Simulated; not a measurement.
Here is an input file for LaPd3 (distorted cell). Write the same calculation for the Python package.

```yaml
crystal:
  lattice:
    - [4.228, 0.0, 0.0]
    - [0.0, 4.228, 0.0]
    - [0.0, 0.0, 4.228]
  atoms:
    - { symbol: La, position: [0.99565, 0.02043, 0.0011] }
    - { symbol: Pd, position: [0.0238, 0.50213, 0.50539] }
    - { symbol: Pd, position: [0.50628, 0.01709, 0.502] }
    - { symbol: Pd, position: [0.49359, 0.50973, 0.99556] }
kpoints:
  mp_grid: { grid: [3, 3, 3] }
hamiltonian:
  xc: pbe
  pseudopotentials: { kind: paw }
scf:
  convergence: { dr2_threshold: 1.0e-07 }
  occupations: { method: cold, width: 0.05 }
output:
  eigenvalues: true
```

On the command line:
```console
$ dft run input.yaml --threads 1 --pin off --max-ram 3072MiB --backend cpu --events-out ev --progress --plain --runs-dir out
Engine: dft, aarch64-unknown-linux-gnu
Pseudopotentials: kind: paw
Pseudopotential: La, paw, valence charge 11, recommended cutoff 420 eV (normal), La.paw
Pseudopotential: Pd, paw, valence charge 18, recommended cutoff 420 eV (normal), Pd.paw
Functional definition: PBE
  parameter kappa = 0.804
  parameter beta = 0.06672455060314922
  exchange = pbe_x(kappa = kappa, mu = beta*pi^2/3)
  correlation = pbe_c(beta = beta)
Crystal: 4 atoms, lattice volume = 75.580 Å³
Basis set: ecut = 420 eV, 1419 PW (Γ)
Bands: 39, of which v1, the nominal top of the filled ones, is band 33 counted from 1 (32 counted from 0)
Symmetry: 1 space group operations
Space group: P1 (ITA 1), of the structure as read, at distance tolerance 4.2e-5 Å
k-points: 14 of 27 (time reversal used)
Non-local potential: La, projectors of the file, l = 0: 3, l = 1: 2, l = 2: 2, l = 3: 3
Non-local potential: Pd, projectors of the file, l = 0: 2, l = 1: 2, l = 2: 2, l = 3: 1
PAW form: soft (Blöchl's): semilocal exchange-correlation on the pseudo side does not see the compensation charge
PAW one-centre angular grid: La, 590 points (default); XC on 64 Gauss nodes
PAW one-centre angular grid: Pd, 590 points (default); XC on 64 Gauss nodes
Initial density: superposition of atomic densities (neutral atoms: chi_scale 0, normalization atom), corrected by the library's trained network
Initial wavefunctions: pseudopotential atomic-orbital guess
Functional: x = pbe(κ = 0.804, μ = 0.2195149727645171), c = pbe(β = 0.06672455060314922)
SCF iter   1: F=—  HF=-27171.699057 eV  |F-HF|=—  |Δ(HF+E_count)|=         —  Δρ=1.51e-3  dr2=1.22e-3  ethr=1.77e-3  ⟨swp⟩=4.7  Hψ=1863  notcnv=0
preconditioner: auto → Resta (q_TF=auto, 2.661 Å⁻¹)  ε∞=15.6  [insulator: Δε(μ)=0.214 eV  Ē_g=6.983 eV  σ=0.050 eV  W_gap=0.72  n_scr=26 (ndim 8)  ℏωp=26.7 eV  f_vac=0.000  D(μ)=4.73/eV (n_scr^D=56)  ε∞_Penn≈15.6]
SCF iter   2: F=—  HF=-27171.698956 eV  |F-HF|=—  |Δ(HF+E_count)|=   1.01e-4  S|Δr|=    0.00e0  Δρ=8.78e-4  dr2=6.02e-4  ethr=1.88e-6  ⟨swp⟩=3.0  Hψ=1159  notcnv=0
SCF iter   3: F=—  HF=-27171.699038 eV  |F-HF|=—  |Δ(HF+E_count)|=   8.19e-5  S|Δr|=    0.00e0  Δρ=1.79e-4  dr2=2.58e-5  ethr=9.26e-7  ⟨swp⟩=2.0  Hψ=747  notcnv=0
automatic band count: iteration 3 solves 38 bands in place of 39: the levels show a gap, and the empty bands left out lie too high to hold charge; the band table lists the bands solved (type scf.n_extra_bands for more)
SCF iter   4: F=—  HF=-27171.699027 eV  |F-HF|=—  |Δ(HF+E_count)|=   1.08e-5  S|Δr|=    0.00e0  Δρ=5.81e-5  dr2=2.70e-6  ethr=3.97e-8  ⟨swp⟩=2.0  Hψ=953  notcnv=0
SCF iter   5: F=—  HF=-27171.699027 eV  |F-HF|=—  |Δ(HF+E_count)|=   2.41e-7  S|Δr|=    0.00e0  Δρ=1.71e-5  dr2=2.43e-7  ethr=4.15e-9  ⟨swp⟩=2.0  Hψ=848  notcnv=0
SCF iter   6: F=-27171.699027 eV  HF=-27171.699027 eV  |F-HF|=1.75e-9  |Δ(HF+E_count)|=   2.18e-8  S|Δr|=    0.00e0  Δρ=5.19e-6  dr2=1.82e-8  ethr=1.54e-10  ⟨swp⟩=6.9  Hψ=1678  notcnv=0
SCF 1 converged in 6 iterations: F = -27171.699027 eV  dr2 = 1.82e-8
  greatest PAW one-centre occupation: 0.999 electrons in one spin orbital (limit 2), on the Pd atom at site 1 (counted from 0), in its partial waves of l = 0
SCF converged after 6 iterations
Stability not checked: this state was not tested for a lower state beside it, because cold or Methfessel-Paxton smearing, or corrected tetrahedra, fill the levels in a way that the test cannot read (fill_not_monotonic; see scf.lower_state_search)
Free energy (F): -27171.699027 eV
Harris-Foulkes:  -27171.699027 eV  (|F-HF|=1.75e-9)
Internal energy: -27171.695639 eV  (E = F + TS)
E sigma→0 (E₀):  -27171.697898 eV
Entropy (-TS):   -0.003388 eV (-0.847 meV/atom)
Fermi energy:    16.756102 eV
--- Per-component energies (eV) ---
  E_band       = -541.036469
  E_kinetic    = 1742.018110
  E_local      = -6738.967452  (includes V_loc(G=0)·N_el)
  E_nonlocal   = 748.173830
  E_hartree    = 2774.866575
  E_xc         = -647.319929
  E_vxc        = -784.942027  (∫ρ·V_xc dr)
  E_paw        = -16670.213953  (= ΣΔE_a)
  E_vpaw       = -1057.058674  (= ΣTr[D̂ρ^β])
  E_aug_tail   = 0.000669  (compensation charges beyond the density's cutoff)
  E_ewald      = -8380.253488
  E_smearing   = -0.003388  (= −TS)
  E_closure    = 0.000000  (closes the sum)
  Σ components = -27171.699027   (vs F -27171.699027, Δ=0.00e0)
--- Band table (eV; the first three rows and the last of 14) ---
  k-point 0: bands = ["-67.1070", "-67.0896", "-67.0879", "-32.9311", "-32.9272", "-32.9259", "-32.8959", "-32.8943", "-32.8916", "-32.7127", "-32.7092", "-32.7058", "-14.8402", "1.3822", "1.3847", "1.3877", "11.4068", "12.1553", "12.1613", "12.6901", "12.7070", "12.7126", "12.9206", "14.4590", "14.4659", "14.4985", "15.6031", "15.6177", "16.0017", "16.4288", "16.4369", "16.4419", "19.4147", "19.4217", "19.4239", "19.7169", "19.7307", "19.7319"]
  k-point 1: bands = ["-67.1031", "-67.0933", "-67.0880", "-32.9275", "-32.9163", "-32.9141", "-32.9025", "-32.8974", "-32.8870", "-32.7347", "-32.7112", "-32.7059", "-14.8178", "1.0339", "1.3495", "1.3547", "12.5497", "12.8468", "12.9497", "13.0541", "13.4051", "13.4439", "13.5233", "13.9988", "14.7760", "14.8059", "15.0387", "15.2162", "15.3024", "15.4309", "15.6964", "16.4392", "16.7674", "19.1458", "19.1615", "19.5031", "19.8569", "19.9018"]
  k-point 2: bands = ["-67.1038", "-67.0912", "-67.0894", "-32.9234", "-32.9186", "-32.9155", "-32.9004", "-32.8977", "-32.8898", "-32.7271", "-32.7149", "-32.7093", "-14.8178", "1.0354", "1.3502", "1.3514", "12.5473", "12.8567", "12.9572", "13.0437", "13.4226", "13.4400", "13.4977", "14.0141", "14.7765", "14.8025", "15.1214", "15.2063", "15.2991", "15.3643", "15.6922", "16.4290", "16.7656", "19.1565", "19.1734", "19.5118", "19.8420", "19.9031"]
  k-point 13: bands = ["-67.0987", "-67.0938", "-67.0918", "-32.9474", "-32.9416", "-32.9380", "-32.8682", "-32.8671", "-32.8628", "-32.7977", "-32.6894", "-32.6879", "-14.7944", "1.0962", "1.1710", "1.1730", "12.7242", "12.9434", "12.9546", "13.4774", "13.8337", "13.8569", "14.3286", "14.4552", "14.6506", "14.6661", "14.9394", "14.9662", "15.3126", "15.3434", "15.4557", "16.1841", "17.9406", "18.8627", "18.8716", "19.3523", "19.3721", "19.9738"]
```

`lapd3_scf.py`
```python
# -*- coding: utf-8 -*-
from collections import Counter
import warnings

import dft as az
from pymatgen.core import Lattice, Structure
from pymatgen.core import Structure
from pymatgen.io.ase import AseAtomsAdaptor

SETTINGS = {
    "xc": "pbe",
    "k_length": 14,
    "smearing": "cold",
    "width_ev": 0.05,
    "tolerance": 1e-07,
}

warnings.simplefilter("ignore", az.DeckWarning)

pmg_structure = Structure(
    Lattice([[4.228, 0.0, 0.0], [0.0, 4.228, 0.0], [0.0, 0.0, 4.228]]),
    ["La", "Pd", "Pd", "Pd"],
    [
        [0.99565, 0.02043, 0.0011],
        [0.0238, 0.50213, 0.50539],
        [0.50628, 0.01709, 0.502],
        [0.49359, 0.50973, 0.99556],
    ],
)
cell = az.Crystal.from_ase(AseAtomsAdaptor.get_atoms(pmg_structure))

setup = (
    cell.calculation()
    .functional(SETTINGS["xc"])
    .pseudopotentials("paw")
    .kpoints(length=SETTINGS["k_length"])
    .occupations(SETTINGS["smearing"], width=SETTINGS["width_ev"])
    .scf(tolerance=SETTINGS["tolerance"])
    .band_table()
)
out = setup.run(threads=1)
report = out.report

n_atoms = len(report["lattice"]["sites"])
print("F =", round(report["free_energy_ev"], 4), "eV for", n_atoms, "atoms")
print("E(sigma -> 0) =", round(report["energy_sigma0_ev"], 4), "eV, TS =", round(report["entropy_ts_ev"], 5), "eV")
print("closed by", report["closed_by"], "after", report["n_iterations"], "iterations")

final = Structure(out.lattice.cell_ang, [s.symbol for s in out.lattice.sites], [s.position_frac for s in out.lattice.sites])
for index, site in enumerate(final):
    near = final.get_neighbors(site, 4.5)
    edge = 1.15 * min(n.nn_distance for n in near)
    shell = Counter((round(n.nn_distance, 2), n.specie.symbol) for n in near if n.nn_distance < edge)
    print(f"{index:2d} {site.specie.symbol:2s}", ", ".join(f"{count} {symbol} at {d:.2f}" for (d, symbol), count in sorted(shell.items())))

fermi = report["fermi_energy_ev"]
print("levels less the Fermi level (eV) at the first k-points")
for k, levels in list(zip(report["kpoints_frac"], report["eigenvalues_ev"]))[:3]:
    print("k = ({:.3f}, {:.3f}, {:.3f})".format(*k))
    print("   ", " ".join(f"{e - fermi:.3f}" for e in levels))
```

```console
$ python lapd3_scf.py
F = -27171.699 eV for 4 atoms
E(sigma -> 0) = -27171.6979 eV, TS = 0.00339 eV
closed by deck_thresholds after 6 iterations
 0 La 1 Pd at 2.92, 2 Pd at 2.95, 3 Pd at 2.96, 3 Pd at 3.02, 2 Pd at 3.03, 1 Pd at 3.06
 1 Pd 1 Pd at 2.87, 1 Pd at 2.89, 1 La at 2.92, 1 Pd at 2.93, 1 La at 2.95, 1 Pd at 2.98, 1 Pd at 3.00, 1 La at 3.03, 1 Pd at 3.05, 1 La at 3.06, 1 Pd at 3.09, 1 Pd at 3.11
 2 Pd 1 Pd at 2.89, 1 Pd at 2.95, 2 La at 2.96, 1 Pd at 2.98, 2 Pd at 2.99, 1 Pd at 3.00, 2 La at 3.02, 1 Pd at 3.03, 1 Pd at 3.09
 3 Pd 1 Pd at 2.87, 1 Pd at 2.93, 1 La at 2.95, 1 Pd at 2.95, 1 La at 2.96, 2 Pd at 2.99, 1 La at 3.02, 1 La at 3.03, 1 Pd at 3.03, 1 Pd at 3.05, 1 Pd at 3.11
levels less the Fermi level (eV) at the first k-points
k = (0.000, 0.000, 0.000)
    -83.863 -83.846 -83.844 -49.687 -49.683 -49.682 -49.652 -49.650 -49.648 -49.469 -49.465 -49.462 -31.596 -15.374 -15.371 -15.368 -5.349 -4.601 -4.595 -4.066 -4.049 -4.043 -3.836 -2.297 -2.290 -2.258 -1.153 -1.138 -0.754 -0.327 -0.319 -0.314 2.659 2.666 2.668 2.961 2.975 2.976
k = (0.000, 0.000, 0.333)
    -83.859 -83.849 -83.844 -49.684 -49.672 -49.670 -49.659 -49.653 -49.643 -49.491 -49.467 -49.462 -31.574 -15.722 -15.407 -15.401 -4.206 -3.909 -3.806 -3.702 -3.351 -3.312 -3.233 -2.757 -1.980 -1.950 -1.717 -1.540 -1.454 -1.325 -1.060 -0.317 0.011 2.390 2.405 2.747 3.101 3.146
k = (0.000, 0.333, 0.000)
    -83.860 -83.847 -83.845 -49.680 -49.675 -49.672 -49.656 -49.654 -49.646 -49.483 -49.471 -49.465 -31.574 -15.721 -15.406 -15.405 -4.209 -3.899 -3.799 -3.712 -3.334 -3.316 -3.258 -2.742 -1.980 -1.954 -1.635 -1.550 -1.457 -1.392 -1.064 -0.327 0.009 2.400 2.417 2.756 3.086 3.147
```

Caveats:
- Absolute energies stand on the zero of these potentials, so only differences at equal settings mean something. A total without «per atom» is that of the cell as typed.
- No spin polarisation was allowed.
- The computed bands are complete only to about 3.0 eV above the Fermi level.
- For a metal this mesh is far too coarse, so the numbers only illustrate the procedure.
- The cell is a database structure, distorted on purpose.
- Levels are Kohn-Sham eigenvalues on this mesh, without spin-orbit coupling.
- Hardware and time: 3.7 s on 1 thread of Arm Neoverse V2, on a shared host, peak memory 0.43 GiB.

(A comment or docstring line of the script was reworded after the run, the code is as it ran; lines on the test bed's own set-up are left out of the output.)
